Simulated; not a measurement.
# CuCl2 (I4/mmm): further runs

The runs below take CuCl2 through single point, equation of state, with LDA.

Everything below comes from runs of the program. Logs are shortened: lines on timing, memory, paths and dates and some standing lists are left out, and cuts for length are marked.

### 1 Starting point

Symmetry: I4/mmm, No. 139, tetragonal system. Conventional cell: a = 4.510 Å, b = 4.510 Å, c = 13.720 Å, α = 90.00°, β = 90.00°, γ = 90.00°. Cu (site symmetry 4/mmm) has 4 Cl at 2.25 Å as nearest neighbours. Cl (site symmetry mmm) has 2 Cu at 2.25 Å as nearest neighbours.

Measurements of this composition are mostly on another form, of space group No. 12.

### 2 Single point, LDA, 43.71 Å³/atom (volume scaled by 0.94)

input.yaml reads:

```yaml
crystal:
  lattice:
    - [-2.2088285535, 2.2088285535, 6.7198656859]
    - [2.2088285535, -2.2088285535, 6.7198656859]
    - [2.2088285535, 2.2088285535, -6.7198656859]
  atoms:
    - { symbol: Cu, position: [0.0, 0.0, 0.0] }
    - { symbol: Cl, position: [0.0, 0.5, 0.5] }
    - { symbol: Cl, position: [0.5, 0.0, 0.5] }
kpoints:
  mp_grid: { grid: [8, 8, 8] }
scf:
  occupations: { method: fermi_dirac, width: 0.05 }
hamiltonian:
  xc: lda
  pseudopotentials: { kind: all_electron, lapw: { basis_error: 0.002 } }
output:
  forces: true
  stress: true
  eigenvalues: true
```

Potentials or basis: all-electron LAPW, scalar-relativistic.

On the command line:

```console
> dft run input.yaml --threads 2 --pin off --max-ram 6144MiB --backend cpu --events-out ev --progress --plain --runs-dir out
```

The log of the run:

```text
Warning: RAYON_NUM_THREADS=2 ignored (pool sized by the plan → 2); use --threads N
LAPW: plane waves up to 8.866 Å⁻¹, error target 2.0e-3 eV per atom; small_component_spin mean_spin; Cl in spheres of 0.980 Å, 15 of its electrons in bands, Dirac shells []; Cu in spheres of 1.228 Å, 19 of its electrons in bands, Dirac shells [] (how accurate: hamiltonian.pseudopotentials.lapw.basis_error, Limitations)
Engine: dft, x86_64-unknown-linux-gnu
Pseudopotentials: kind: all_electron
Pseudopotential: Cu, LAPW, valence charge 19, lapw/all_electron/scalar/gaussian/Cu, Koelling and Harmon's equation, gaussian nucleus
Pseudopotential: Cl, LAPW, valence charge 15, lapw/all_electron/scalar/gaussian/Cl, Koelling and Harmon's equation, gaussian nucleus
Functional definition: SPW92
  exchange = slater_x
  correlation = pw_c
Crystal: 3 atoms, lattice volume = 131.143 Å³
Basis set: ecut = 299.46903646720386 eV, 1551 PW (Γ), FFT grids on a1+a3, a2+a3, a3, exchange–correlation at level 2
Bands: 30, of which v1, the nominal top of the filled ones, is band 25 counted from 1 (24 counted from 0)
Symmetry: 16 space group operations
Space group: I4/mmm (ITA 139), of the structure as read, at distance tolerance 5.1e-5 Å
k-points: 59 of 512
Non-local potential: Cu, projectors of the file, none
Non-local potential: Cl, projectors of the file, none
Initial density: superposition of atomic densities (chi_scale 0.1, normalization cell, long waves kept (reshape's long-wave potential 0.02 eV rms))
Initial wavefunctions: plane waves of lowest kinetic energy (no species holds an atomic orbital)
Functional: x = slater, c = lda
iter 1 solved again at ethr=7.24e-3 eV; its pass at ethr=1.00e-1 eV (dr2=3.55e0 eV) is discarded
SCF iter   1: F=—  HF=-70013.146801 eV  |F-HF|=—  |Δ(HF+E_count)|=         —  Δρ=3.73e-2  dr2=3.55e0  ethr=7.24e-3  ⟨swp⟩=2.1  Hψ=11857  notcnv=0
preconditioner: auto → LDOS  [metal: Δε(μ)=0.040 eV  Ē_g=10.529 eV  σ=0.050 eV  W_gap=0.19  n_scr=32 (ndim 8)  ℏωp=16.2 eV  f_vac=0.544  D(μ)=1.98/eV (n_scr^D=10)  β→1.0]
iter 2 solved again at ethr=6.60e-4 eV; its pass at ethr=7.24e-3 eV (dr2=3.23e-1 eV) is discarded
SCF iter   2: F=—  HF=-70011.265093 eV  |F-HF|=—  |Δ(HF+E_count)|=    1.88e0  Δρ=1.26e-2  dr2=3.22e-1  ethr=6.60e-4  ⟨swp⟩=2.1  Hψ=8961  notcnv=0
SCF iter   3: F=—  HF=-70011.072865 eV  |F-HF|=—  |Δ(HF+E_count)|=         —  Δρ=8.27e-3  dr2=1.42e-1  ethr=6.57e-4  ⟨swp⟩=3.0  Hψ=5208  notcnv=0
the basis was enlarged: its passes take 1.1 MiB over the memory plan, 2 of 2 planned eigensolver slots
SCF iter   4: F=—  HF=-70010.935436 eV  |F-HF|=—  |Δ(HF+E_count)|=   1.37e-1  Δρ=4.15e-3  dr2=3.62e-2  ethr=2.89e-4  ⟨swp⟩=3.0  Hψ=5156  notcnv=0
SCF iter   5: F=—  HF=-70010.919103 eV  |F-HF|=—  |Δ(HF+E_count)|=   1.63e-2  Δρ=1.28e-3  dr2=3.75e-3  ethr=7.39e-5  ⟨swp⟩=3.0  Hψ=4949  notcnv=0
SCF iter   6: F=—  HF=-70010.916563 eV  |F-HF|=—  |Δ(HF+E_count)|=   2.54e-3  Δρ=1.44e-4  dr2=2.49e-5  ethr=7.65e-6  ⟨swp⟩=2.3  Hψ=4737  notcnv=0
SCF iter   7: F=—  HF=-70010.916551 eV  |F-HF|=—  |Δ(HF+E_count)|=   1.24e-5  Δρ=7.05e-5  dr2=1.15e-5  ethr=5.08e-8  ⟨swp⟩=3.0  Hψ=5426  notcnv=0
SCF iter   8: F=—  HF=-70010.916547 eV  |F-HF|=—  |Δ(HF+E_count)|=   4.11e-6  Δρ=7.80e-6  dr2=1.07e-7  ethr=2.35e-8  ⟨swp⟩=2.0  Hψ=4703  notcnv=0
SCF iter   9: F=-70010.916547 eV  HF=-70010.916547 eV  |F-HF|=3.78e-10  |Δ(HF+E_count)|=   3.27e-8  Δρ=7.31e-7  dr2=5.26e-10  ethr=2.19e-10  ⟨swp⟩=3.0  Hψ=4978  notcnv=0
SCF 1 converged in 9 iterations: F = -70010.916547 eV  dr2 = 5.26e-10
the search or the solves at the SCF's close seem to have found levels that the self-consistency loop had missed (the run counts 1). By its estimate they hold under 1e-12 electrons; where the run keeps them, the occupations were computed again with them
SCF converged after 9 iterations
Free energy (F): -70010.916547 eV
Harris-Foulkes:  -70010.916547 eV  (|F-HF|=3.78e-10)
Internal energy: -70010.902452 eV  (E = F + TS)
E sigma→0 (E₀):  -70010.909499 eV
Entropy (-TS):   -0.014095 eV (-4.698 meV/atom)
Fermi energy:    -1.480773 eV
--- Per-component energies (eV) ---
  E_band       = -3994.318161
  E_kinetic    = 70873.879111
  E_xc         = -3229.920960
  E_electrostatic = -137654.860603  (all electrons and nuclei)
  E_smearing   = -0.014095  (= −TS)
  E_closure    = 0.000000  (closes the sum)
  E_atoms      = -70000.997380  (free atoms, spherical and without spin; not in F)
  Σ components = -70010.916547   (vs F -70010.916547, Δ=0.00e0)
  Basis errors (estimates in eV, not in F): energy 1.0e-3 per atom: plane waves 9.7e-4 (6.2e-4 summed), levels above the bands 2.3e-83, relativity 4.6e-9, radial functions 4.9e-5, core shells 4.7e-10; eigenvalues (radial functions only) 5.6e-6; not estimated: angular momenta, meshes, grids; target (lapw.basis_error) 2.0e-3; muffin-tin radii Cl 0.980 Å, Cu 1.228 Å
--- Forces (eV/Å), atoms counted from 1 ---
  atom   1  Cu    -0.00000000     0.00000000     0.00000000
  atom   2  Cl    -0.00000000     0.00000000    -0.00000000
  atom   3  Cl     0.00000000     0.00000000    -0.00000000
  max |Σ_I F_I| component: 1.38e-30 eV/Å
--- Stress (GPa, compression-positive) ---
       -0.739935      -0.000000       0.000000
       -0.000000      -0.739935       0.000000
        0.000000       0.000000      -0.013797
  P = ⅓ Tr σ = -0.4979 GPa (-4.979 kbar)
--- Band table (eV; the first three rows and the last of 59) ---
  k-point 0: bands = ["-245.6318", "-245.6318", "-185.6483", "-185.6483", "-185.4664", "-185.4664", "-185.4417", "-185.4417", "-112.3577", "-70.3595", "-70.3595", "-69.8611", "-16.3443", "-15.0194", "-5.6073", "-5.6073", "-4.0774", "-3.6692", "-3.2937", "-3.2364", "-3.2364", "-3.0152", "-2.5248", "-2.1957", "-2.1957", "1.6663", "4.2122", "6.4706", "7.2308", "8.5602"]
  k-point 1: bands = ["-245.6318", "-245.6318", "-185.6483", "-185.6483", "-185.4664", "-185.4664", "-185.4417", "-185.4417", "-112.3577", "-70.3595", "-70.3595", "-69.8611", "-16.2358", "-15.0922", "-5.9723", "-5.6793", "-4.1252", "-3.9755", "-3.4778", "-3.0666", "-3.0437", "-2.9700", "-2.4091", "-2.3328", "-1.8469", "2.3539", "4.4976", "5.9819", "7.6879", "7.9568"]
  k-point 2: bands = ["-245.6318", "-245.6318", "-185.6483", "-185.6483", "-185.4664", "-185.4664", "-185.4417", "-185.4417", "-112.3577", "-70.3595", "-70.3595", "-69.8611", "-15.9518", "-15.2594", "-6.7812", "-5.8691", "-4.8260", "-4.1924", "-3.8577", "-2.8572", "-2.5868", "-2.4889", "-2.3608", "-2.0691", "-1.0087", "3.7886", "4.9051", "5.3676", "7.4553", "8.3879"]
  k-point 58: bands = ["-245.6318", "-245.6318", "-185.6483", "-185.6483", "-185.4664", "-185.4664", "-185.4417", "-185.4417", "-112.3577", "-70.3595", "-70.3595", "-69.8611", "-16.3441", "-15.0194", "-5.6076", "-5.6076", "-4.0989", "-3.6692", "-3.2938", "-3.2362", "-3.2362", "-3.0116", "-2.5216", "-2.1957", "-2.1957", "1.7412", "4.6848", "5.5873", "7.9944", "8.5174"]
```

Run time: 41 s. Hardware: 2 threads of AMD EPYC 7R43 (Zen 3), shared host; peak memory 0.68 GiB.

Results:

```yaml
Free_energy: -70010.9165 eV
Pressure: -0.5 GPa
Band_gap_on_the_k_mesh: none (metal or under the smearing width)
```

Caveat: an odd number of electrons without spin polarisation forces a metal; a magnetic or distorted state may lie lower; the run has no spin polarisation; semilocal functionals often make such compounds metallic where correlation or magnetic order opens a gap, which also shifts bond lengths.

### 3 Single point, LDA, 44.64 Å³/atom (volume scaled by 0.96)

Edit input.yaml of step 2 so:

```diff
@@ -2,5 +2,5 @@
   lattice:
-    - [-2.2088285535, 2.2088285535, 6.7198656859]
-    - [2.2088285535, -2.2088285535, 6.7198656859]
-    - [2.2088285535, 2.2088285535, -6.7198656859]
+    - [-2.2243841967, 2.2243841967, 6.7671902429]
+    - [2.2243841967, -2.2243841967, 6.7671902429]
+    - [2.2243841967, 2.2243841967, -6.7671902429]
   atoms:
```

Potentials or basis: all-electron LAPW, scalar-relativistic.

On the command line:

```console
> dft run input.yaml --threads 2 --pin off --max-ram 6144MiB --backend cpu --events-out ev --progress --plain --runs-dir out
```

It took 46 s on 2 threads of AMD EPYC 7R43 (Zen 3), shared host; peak memory 0.68 GiB.

It converged, with:

* Free energy: -70010.9032 eV
* Pressure: -1.0 GPa
* Band gap on the k mesh: none (metal or under the smearing width)

Caveat: an odd number of electrons without spin polarisation forces a metal; a magnetic or distorted state may lie lower; the run has no spin polarisation; semilocal functionals often make such compounds metallic where correlation or magnetic order opens a gap, which also shifts bond lengths.

### 4 Single point, LDA, 45.57 Å³/atom (volume scaled by 0.98)

Edit input.yaml of step 3 so:

```diff
@@ -2,5 +2,5 @@
   lattice:
-    - [-2.2243841967, 2.2243841967, 6.7671902429]
-    - [2.2243841967, -2.2243841967, 6.7671902429]
-    - [2.2243841967, 2.2243841967, -6.7671902429]
+    - [-2.2397252621, 2.2397252621, 6.8138619953]
+    - [2.2397252621, -2.2397252621, 6.8138619953]
+    - [2.2397252621, 2.2397252621, -6.8138619953]
   atoms:
```

On the command line:

```console
> dft run input.yaml --threads 2 --pin off --max-ram 6144MiB --backend cpu --events-out ev --progress --plain --runs-dir out
```

It took 37 s on 2 threads of AMD EPYC 7R43 (Zen 3), shared host; peak memory 0.67 GiB.

It converged, with:

| Property | Result |
| --- | --- |
| Free energy | -70010.8813 eV |
| Pressure | -1.5 GPa |
| Band gap on the k mesh | none (metal or under the smearing width) |

Caveat: an odd number of electrons without spin polarisation forces a metal; a magnetic or distorted state may lie lower; the run has no spin polarisation; semilocal functionals often make such compounds metallic where correlation or magnetic order opens a gap, which also shifts bond lengths.

### 5 Single point, LDA, 46.50 Å³/atom

Edit input.yaml of step 4 so:

```diff
@@ -2,5 +2,5 @@
   lattice:
-    - [-2.2397252621, 2.2397252621, 6.8138619953]
-    - [2.2397252621, -2.2397252621, 6.8138619953]
-    - [2.2397252621, 2.2397252621, -6.8138619953]
+    - [-2.254859, 2.254859, 6.859903]
+    - [2.254859, -2.254859, 6.859903]
+    - [2.254859, 2.254859, -6.859903]
   atoms:
```

On the command line:

```console
> dft run input.yaml --threads 2 --pin off --max-ram 6144MiB --backend cpu --events-out ev --progress --plain --runs-dir out
```

It took 36 s on 2 threads of AMD EPYC 7R43 (Zen 3), shared host; peak memory 0.68 GiB.

It converged, with:

| Item | Value |
| --- | --- |
| Free energy | -70010.8519 eV |
| Pressure | -1.9 GPa |
| Band gap on the k mesh | none (metal or under the smearing width) |

Caveat: an odd number of electrons without spin polarisation forces a metal; a magnetic or distorted state may lie lower; the run has no spin polarisation; semilocal functionals often make such compounds metallic where correlation or magnetic order opens a gap, which also shifts bond lengths.

### 6 Single point, LDA, 47.43 Å³/atom (volume scaled by 1.02)

Edit input.yaml of step 5 so:

```diff
@@ -2,5 +2,5 @@
   lattice:
-    - [-2.254859, 2.254859, 6.859903]
-    - [2.254859, -2.254859, 6.859903]
-    - [2.254859, 2.254859, -6.859903]
+    - [-2.2697922763, 2.2697922763, 6.9053341452]
+    - [2.2697922763, -2.2697922763, 6.9053341452]
+    - [2.2697922763, 2.2697922763, -6.9053341452]
   atoms:
```

Potentials or basis: all-electron LAPW, scalar-relativistic.

On the command line:

```console
> dft run input.yaml --threads 2 --pin off --max-ram 6144MiB --backend cpu --events-out ev --progress --plain --runs-dir out
```

Wall time 44 s (2 threads of AMD EPYC 7R43 (Zen 3), shared host); peak memory 0.66 GiB.

Results (log left out):

```yaml
Free_energy: -70010.8159 eV
Pressure: -2.2 GPa
Band_gap_on_the_k_mesh: none (metal or under the smearing width)
```

Caveat: an odd number of electrons without spin polarisation forces a metal; a magnetic or distorted state may lie lower; the run has no spin polarisation; semilocal functionals often make such compounds metallic where correlation or magnetic order opens a gap, which also shifts bond lengths.

### 7 Single point, LDA, 48.36 Å³/atom (volume scaled by 1.04)

Edit input.yaml of step 6 so:

```diff
@@ -2,5 +2,5 @@
   lattice:
-    - [-2.2697922763, 2.2697922763, 6.9053341452]
-    - [2.2697922763, -2.2697922763, 6.9053341452]
-    - [2.2697922763, 2.2697922763, -6.9053341452]
+    - [-2.2845316001, 2.2845316001, 6.9501752337]
+    - [2.2845316001, -2.2845316001, 6.9501752337]
+    - [2.2845316001, 2.2845316001, -6.9501752337]
   atoms:
```

On the command line:

```console
> dft run input.yaml --threads 2 --pin off --max-ram 6144MiB --backend cpu --events-out ev --progress --plain --runs-dir out
```

It took 42 s on 2 threads of AMD EPYC 7R43 (Zen 3), shared host; peak memory 0.67 GiB.

The run converged. Its results:

| Item | Value |
| --- | --- |
| Free energy | -70010.7740 eV |
| Pressure | -2.6 GPa |
| Band gap on the k mesh | none (metal or under the smearing width) |

Caveat: an odd number of electrons without spin polarisation forces a metal; a magnetic or distorted state may lie lower; the run has no spin polarisation; semilocal functionals often make such compounds metallic where correlation or magnetic order opens a gap, which also shifts bond lengths.

### 8 Single point, LDA, 49.29 Å³/atom (volume scaled by 1.06)

Edit input.yaml of step 7 so:

```diff
@@ -2,5 +2,5 @@
   lattice:
-    - [-2.2845316001, 2.2845316001, 6.9501752337]
-    - [2.2845316001, -2.2845316001, 6.9501752337]
-    - [2.2845316001, 2.2845316001, -6.9501752337]
+    - [-2.2990831492, 2.2990831492, 6.9944450594]
+    - [2.2990831492, -2.2990831492, 6.9944450594]
+    - [2.2990831492, 2.2990831492, -6.9944450594]
   atoms:
```

On the command line:

```console
> dft run input.yaml --threads 2 --pin off --max-ram 6144MiB --backend cpu --events-out ev --progress --plain --runs-dir out
```

Wall time 40 s (2 threads of AMD EPYC 7R43 (Zen 3), shared host); peak memory 0.67 GiB.

It converged, with:

```yaml
Free_energy: -70010.7271 eV
Pressure: -2.8 GPa
Band_gap_on_the_k_mesh: none (metal or under the smearing width)
```

Caveat: an odd number of electrons without spin polarisation forces a metal; a magnetic or distorted state may lie lower; the run has no spin polarisation; semilocal functionals often make such compounds metallic where correlation or magnetic order opens a gap, which also shifts bond lengths.

### 9 Equation of state, LDA

Potentials or basis: all-electron LAPW, scalar-relativistic.

This step only gathers the single runs of the series.

What came out:

```
Equilibrium volume                        : 42.93 Å³/atom (rough: see the caveat)
Bulk modulus at fixed shape and positions : 29 GPa (rough)
```

Energy against volume, from the lowest point:
| volume (Å³/atom) | energy (meV/atom) |
| --- | --- |
| 43.714 | 0.00 |
| 44.644 | 4.45 |
| 45.574 | 11.74 |
| 46.505 | 21.54 |
| 47.435 | 33.56 |
| 48.365 | 47.51 |
| 49.295 | 63.15 |

Caveat: the minimum lies near or beyond the end of the volumes run; the cell was scaled at fixed shape and fractional positions, which overstates the stiffness of a crystal with free parameters, most of all of layers and chains; the run has no spin polarisation.
